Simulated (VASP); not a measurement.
# BP (P6_3mc) in VASP: notebook

Runs on BP. Level: PBEsol. Tasks: single point, relaxation of cell and atoms.

All numbers are computed with VASP 6.6.1; they aren't measurements. Logs are shortened: lines on timing, memory, paths and dates and some standing lists are left out, and cuts for length are marked.

## Step 1: The crystal as given

It takes space group P6_3mc (No. 186, hexagonal). Conventional cell: a = 3.179 Å, b = 3.179 Å, c = 5.275 Å, α = 90.00°, β = 90.00°, γ = 120.00°. B (site symmetry 3m) has 4 P at 1.95 to 1.97 Å as nearest neighbours. P (site symmetry 3m) has 4 B at 1.95 to 1.97 Å as nearest neighbours.

Measurements of this composition are mostly on another form, of space group No. 216.

## Step 2: Single point, PBEsol

The input, INCAR:

```
PREC = Accurate ; ENCUT = 520
EDIFF = 1E-7 ; ISMEAR = 0
SIGMA = 0.05 ; LREAL = False
LASPH = True ; NELM = 100
ALGO = Normal ; ISIF = 2
LWAVE = False ; LCHARG = False
GGA = PS ; NBANDS = 16
```

The input, KPOINTS:

```
Automatic mesh
0
Gamma
  12 12 6
```

The input, POSCAR:

```
BP
1.0
    3.1789465825      0.0000000000      0.0000000000
   -1.5894732913      2.7530484977      0.0000000000
    0.0000000000      0.0000000000      5.2749515351
B P
2 2
Direct
    0.6666666667      0.3333333333      0.5004724161
    0.3333333333      0.6666666667      0.0004724161
    0.6666666667      0.3333333333      0.8745275839
    0.3333333333      0.6666666667      0.3745275839
```

Potentials or basis: VASP PAW PBE potentials, release 64 (B, P).

Command:

```bash
$ cat potpaw_PBE.64/B/POTCAR potpaw_PBE.64/P/POTCAR > POTCAR
$ mpirun -np 1 vasp_std > vasp.out
```

OUTCAR:

```text
PREC = Accurate
   ENCUT = 520
   EDIFF = 1E-7
   ISMEAR = 0
   LREAL = False
   LASPH = True
   NELM = 100
   ISIF = 2
   GGA = PS

 ion  position               nearest neighbor table
   1  0.667  0.333  0.500-   4 1.95   4 1.95   4 1.95   3 1.97
   2  0.333  0.667  0.000-   3 1.95   3 1.95   3 1.95   4 1.97
   3  0.667  0.333  0.875-   2 1.95   2 1.95   2 1.95   1 1.97
   4  0.333  0.667  0.375-   1 1.95   1 1.95   1 1.95   2 1.97

  LATTYP: Found a hexagonal cell.
 ALAT       =     3.1789465825
 C/A-ratio  =     1.6593394693

  Lattice vectors:

 A1 = (   3.1789465825,   0.0000000000,   0.0000000000)
 A2 = (  -1.5894732913,   2.7530484977,   0.0000000000)
 A3 = (   0.0000000000,   0.0000000000,   5.2749515351)

Analysis of symmetry for initial positions (statically):
=====================================================================
 Subroutine PRICEL returns:
 Original cell was already a primitive cell.

 Routine SETGRP: Setting up the symmetry group for a
 hexagonal supercell.

 Subroutine GETGRP returns: Found 12 space group operations
 (whereof  6 operations were pure point group operations)
 out of a pool of 24 trial point group operations.

The static configuration has the point symmetry C_3v.
 The point group associated with its full space group is C_6v.

Analysis of symmetry for dynamics (positions and initial velocities):
=====================================================================
 Subroutine PRICEL returns:
 Original cell was already a primitive cell.

 Routine SETGRP: Setting up the symmetry group for a
 hexagonal supercell.

 Subroutine GETGRP returns: Found 12 space group operations
 (whereof  6 operations were pure point group operations)
 out of a pool of 24 trial point group operations.

The dynamic configuration has the point symmetry C_3v.
 The point group associated with its full space group is C_6v.

 Subroutine INISYM returns: Found 12 space group operations
 (whereof  6 operations are pure point group operations),
 and found     1 'primitive' translations

----------------------------------------------------------------------------------------

                                     Primitive cell

  volume of cell :      46.1653

  direct lattice vectors                    reciprocal lattice vectors
     3.178946583  0.000000000  0.000000000     0.314569614  0.181616851  0.000000000
    -1.589473291  2.753048498  0.000000000     0.000000000  0.363233703  0.000000000
     0.000000000  0.000000000  5.274951535     0.000000000  0.000000000  0.189575201

[... 86 lines left out ...]
   NELM   =    100;   NELMIN=  2; NELMDL= -5     # of ELM steps
   EDIFF  = 0.1E-06   stopping-criterion for ELM
   LREAL  =      F    real-space projection
   EDIFFG = 0.1E-05   stopping-criterion for IOM
   NSW    =      0    number of steps for IOM
   IBRION =     -1    ionic relax: 0-MD 1-quasi-New 2-CG
   NFREE  =      0    steps in history (QN), initial steepest desc. (CG)
   ISIF   =      2    stress and relaxation
   ISYM   =      2    0-nonsym 1-usesym 2-fastsym
   POTIM  = 0.5000    time-step for ionic-motion
   TEBEG  =    0.0;   TEEND  =   0.0 temperature during run
   PSTRESS=    0.0 pullay stress
   NELECT =      16.0000    total number of electrons
   NUPDOWN=      -1.0000    fix difference up-down
   EMIN   =  10.00;   EMAX   =-10.00  energy-range for DOS
   EFERMI =   0.00;   METHOD = LEGACY
   ISMEAR =     0;   SIGMA  =   0.05  broadening in eV -4-tet -1-fermi 0-gaus
   EFERMI_NEDOS =   21; number of points for ismear=-14 and -15
   IALGO  =     38    algorithm
   IMIX   =      4    mixing-type and parameters
     AMIX     =   0.40;   BMIX     =  1.00
     AMIX_MAG =   1.60;   BMIX_MAG =  1.00
  volume/ion in A,a.u.               =      11.54        77.88
  Fermi-wavevector in a.u.,A,eV,Ry     =   1.149943  2.173077 17.991920  1.322369
  Thomas-Fermi vector in A             =   2.286610
   LORBIT       =      0    0 simple, 1 ext, 2 COOP (PROOUT), +10 PAW based schemes
   GGA     = PS    functional components
   LHFCALC =     F    Hartree Fock is set to
   AEXX    =    0.0000 exact exchange contribution
   IVDW    =     0    specifies the selected vdW correction
   LEPSILON=     F    determine dielectric tensor
   LRPA    =     F    only Hartree local field effects (RPA)
 non-spin polarized calculation
 Gauss-broadening in eV      SIGMA  =   0.05
  energy-cutoff  :      520.00
  volume of cell :       46.17
 maximum number of plane-waves:      1278
 NGX is ok and might be reduce to    24
   NGX = 11   NGY = 11   NGZ = 19

 number of electron      16.0000001 magnetization

 Free energy of the ion-electron system (eV)
  ---------------------------------------------------
  ext. energy  EPLUGINS =         0.00000000
  ---------------------------------------------------
  free energy    TOTEN  =       -27.31039198 eV

  energy without entropy =      -27.31039198  energy(sigma->0) =      -27.31039198

 E-fermi :   8.1490     XC(G=0): -11.0925

 val. band max:        7.8664638920   @ k =   0.0000   0.0000   0.0000
 cond. band min:       8.6806336256   @ k =   0.3333   0.3333   0.0000
 fundamental gap:      0.8141697336
 Fermi energy:         8.1489733071

 k-point     1 :       0.0000    0.0000    0.0000
  band No.  band energies     occupation
      1      -8.0722      2.00000
      2      -4.7760      2.00000
      3      -1.6554      2.00000
      4       5.7123      2.00000
      5       5.7123      2.00000
      6       7.4046      2.00000
[... 433 lines left out ...]
      3      -0.3926      2.00000
      4       1.1696      2.00000
      5       2.2613      2.00000
      6       3.9443      2.00000
[... 8 lines left out ...]
     15      17.6437      0.00000
     16      18.1039      0.00000

 [... further k-points ...]
[... 5 lines left out ...]
  --------------------------------------------------------------------------------------
  -------------------------------------------------------------------------------------
  Total        0.0445857      0.0445857      0.0157838     -0.0000000      0.0000000      0.0000000
  in kB        1.5473581      1.5473581      0.5477796     -0.0000000      0.0000000      0.0000000
  external PRESSURE =       1.2141653 kB  Pullay stress =       0.0000000 kB

 VOLUME and BASIS-vectors are now :
 -----------------------------------------------------------------------------
  energy-cutoff  :      520.00
  volume of cell :       46.17
      direct lattice vectors                 reciprocal lattice vectors
     3.178946583  0.000000000  0.000000000     0.314569614  0.181616851  0.000000000
    -1.589473291  2.753048498  0.000000000     0.000000000  0.363233703  0.000000000
     0.000000000  0.000000000  5.274951535     0.000000000  0.000000000  0.189575201

 POSITION                                       TOTAL-FORCE (eV/Angst)
 -----------------------------------------------------------------------------------
      1.58947      0.91768      2.63997         0.000000     -0.000000     -0.001444
     -0.00000      1.83537      0.00249        -0.000000     -0.000000     -0.001444
      1.58947      0.91768      4.61309         0.000000      0.000000      0.001444
     -0.00000      1.83537      1.97561        -0.000000     -0.000000      0.001444
 -----------------------------------------------------------------------------------
    total drift:                               -0.000000      0.000000     -0.000031

  FREE ENERGIE OF THE ION-ELECTRON SYSTEM (eV)
  ---------------------------------------------------
  free  energy   TOTEN  =       -27.3103919813 eV

  energy  without entropy=      -27.3103919813  energy(sigma->0) =      -27.31039198
```

Run time: 18 s. Hardware: 1 thread of Intel Xeon 6975P-C (Granite Rapids), shared host; peak memory 0.18 GiB.

Results:

| Property | Result |
| --- | --- |
| Free energy | -27.3104 eV |
| Pressure | 0.1 GPa |
| Band gap on the k mesh | 0.81 eV, indirect (least direct gap 2.68 eV) |

Stress tensor (GPa, compression positive):
```
0.15 0.00 0.00
0.00 0.15 0.00
0.00 0.00 0.05
```

Levels at points of the mesh, in eV from the valence-band top:
```tsv
k point	band 5	band 6	band 7	band 8	band 9	band 10	band 11	band 12
(0.00, 0.00, 0.00)	-2.15	-0.46	0.00	0.00	2.68	2.68	3.15	3.20
(0.50, 0.00, 0.00)	-6.54	-4.43	-4.36	-2.10	1.04	3.66	4.40	4.64
(0.00, 0.00, 0.50)	-1.31	-1.31	-1.31	-1.31	3.67	3.67	4.11	4.11
(0.50, 0.00, 0.50)	-3.51	-3.51	-3.39	-3.39	2.06	2.06	2.59	2.59
```

Caveat: the PAW data sets were made with another functional, which shifts forces and pressure a little.

## Step 3: Single point, PBEsol

The input, INCAR:

```
  PREC = Accurate
  ENCUT = 520
  EDIFF = 1E-7
  ISMEAR = 0
  SIGMA = 0.02
  LREAL = F
  LASPH = T
  NELM = 100
  ALGO = Normal
  ISIF = 2
  LWAVE = F
  LCHARG = T
  GGA = PS
  LELF = T
  LVHAR = T
  NBANDS = 16
```

The input, KPOINTS:

```
regular mesh
0
Gamma
  12 12 6
```

POSCAR is that of step 2.

Potentials or basis: VASP PAW PBE potentials, release 64 (B, P).

Command:

```bash
$ cat potpaw_PBE.64/B/POTCAR potpaw_PBE.64/P/POTCAR > POTCAR
$ mpirun -np 1 vasp_std > vasp.out
```

OUTCAR:

```text
PREC = Accurate
   ENCUT = 520
   EDIFF = 1E-7
   ISMEAR = 0
   LREAL = F
   LASPH = T
   NELM = 100
   ISIF = 2
   GGA = PS

 ion  position               nearest neighbor table
   1  0.667  0.333  0.500-   4 1.95   4 1.95   4 1.95   3 1.97
   2  0.333  0.667  0.000-   3 1.95   3 1.95   3 1.95   4 1.97
   3  0.667  0.333  0.875-   2 1.95   2 1.95   2 1.95   1 1.97
   4  0.333  0.667  0.375-   1 1.95   1 1.95   1 1.95   2 1.97

  LATTYP: Found a hexagonal cell.
 ALAT       =     3.1789465825
[... 650 lines left out ...]
     15      17.6437      0.00000
     16      18.1039      0.00000

 [... further k-points ...]
[... 5 lines left out ...]
  --------------------------------------------------------------------------------------
  -------------------------------------------------------------------------------------
  Total        0.0445857      0.0445857      0.0157838     -0.0000000      0.0000000      0.0000000
  in kB        1.5473582      1.5473582      0.5477794     -0.0000000      0.0000000      0.0000000
  external PRESSURE =       1.2141652 kB  Pullay stress =       0.0000000 kB

 VOLUME and BASIS-vectors are now :
 -----------------------------------------------------------------------------
  energy-cutoff  :      520.00
  volume of cell :       46.17
      direct lattice vectors                 reciprocal lattice vectors
     3.178946583  0.000000000  0.000000000     0.314569614  0.181616851  0.000000000
    -1.589473291  2.753048498  0.000000000     0.000000000  0.363233703  0.000000000
     0.000000000  0.000000000  5.274951535     0.000000000  0.000000000  0.189575201

 POSITION                                       TOTAL-FORCE (eV/Angst)
 -----------------------------------------------------------------------------------
      1.58947      0.91768      2.63997        -0.000000      0.000000     -0.001444
     -0.00000      1.83537      0.00249         0.000000     -0.000000     -0.001444
      1.58947      0.91768      4.61309        -0.000000      0.000000      0.001444
     -0.00000      1.83537      1.97561         0.000000     -0.000000      0.001444
 -----------------------------------------------------------------------------------
    total drift:                               -0.000000      0.000000     -0.000031

  FREE ENERGIE OF THE ION-ELECTRON SYSTEM (eV)
  ---------------------------------------------------
  free  energy   TOTEN  =       -27.3103919813 eV

  energy  without entropy=      -27.3103919813  energy(sigma->0) =      -27.31039198
```

OSZICAR:

```text
N       E                     dE             d eps       ncg     rms          rms(c)
DAV:   1     0.310235105251E+02    0.31024E+02   -0.68486E+03  2432   0.881E+02
DAV:   2    -0.265307089137E+02   -0.57554E+02   -0.52620E+02  3408   0.157E+02
DAV:   3    -0.287622318937E+02   -0.22315E+01   -0.22192E+01  3344   0.286E+01
DAV:   4    -0.287774741665E+02   -0.15242E-01   -0.15239E-01  3000   0.284E+00
DAV:   5    -0.287776518715E+02   -0.17770E-03   -0.17770E-03  3368   0.294E-01    0.101E+01
DAV:   6    -0.275318770603E+02    0.12458E+01   -0.11995E+00  3392   0.674E+00    0.554E+00
DAV:   7    -0.273269765344E+02    0.20490E+00   -0.43144E-01  3488   0.374E+00    0.148E+00
DAV:   8    -0.273101998989E+02    0.16777E-01   -0.41809E-02  2968   0.128E+00    0.261E-01
DAV:   9    -0.273102717839E+02   -0.71885E-04   -0.23684E-03  3272   0.317E-01    0.836E-02
DAV:  10    -0.273103753676E+02   -0.10358E-03   -0.17673E-04  2936   0.799E-02    0.329E-02
DAV:  11    -0.273103911060E+02   -0.15738E-04   -0.14337E-05  3216   0.235E-02    0.271E-02
DAV:  12    -0.273103919023E+02   -0.79630E-06   -0.27654E-06  2960   0.928E-03    0.405E-03
DAV:  13    -0.273103920062E+02   -0.10386E-06   -0.50003E-07  3232   0.413E-03    0.499E-03
DAV:  14    -0.273103919813E+02    0.24818E-07   -0.55455E-08  1824   0.158E-03
   1 F= -.27310392E+02 E0= -.27310392E+02  d E =-.639629E-12
```

It took 20 s on 1 thread of Intel Xeon 6975P-C (Granite Rapids), shared host; peak memory 0.18 GiB.

Results:

| Item | Value |
| --- | --- |
| Free energy | -27.3104 eV |
| Pressure | 0.1 GPa |
| Band gap on the k mesh | 0.81 eV, indirect (least direct gap 2.68 eV) |

Levels at points of the mesh, in eV from the valence-band top:
| k point | band 4 | band 5 | band 6 | band 7 | band 8 | band 9 | band 10 | band 11 | band 12 | band 13 |
| --- | --- | --- | --- | --- | --- | --- | --- | --- | --- | --- |
| (0.00, 0.00, 0.00) | -2.15 | -2.15 | -0.46 | 0.00 | 0.00 | 2.68 | 2.68 | 3.15 | 3.20 | 5.75 |
| (0.50, 0.00, 0.00) | -7.35 | -6.54 | -4.43 | -4.36 | -2.10 | 1.04 | 3.66 | 4.40 | 4.64 | 6.44 |
| (0.00, 0.00, 0.50) | -5.33 | -1.31 | -1.31 | -1.31 | -1.31 | 3.67 | 3.67 | 4.11 | 4.11 | 4.11 |
| (0.50, 0.00, 0.50) | -9.16 | -3.51 | -3.51 | -3.39 | -3.39 | 2.06 | 2.06 | 2.59 | 2.59 | 7.79 |

Caveat: the PAW data sets were made with another functional, which shifts forces and pressure a little.

(Continued in part 2 of 2.)
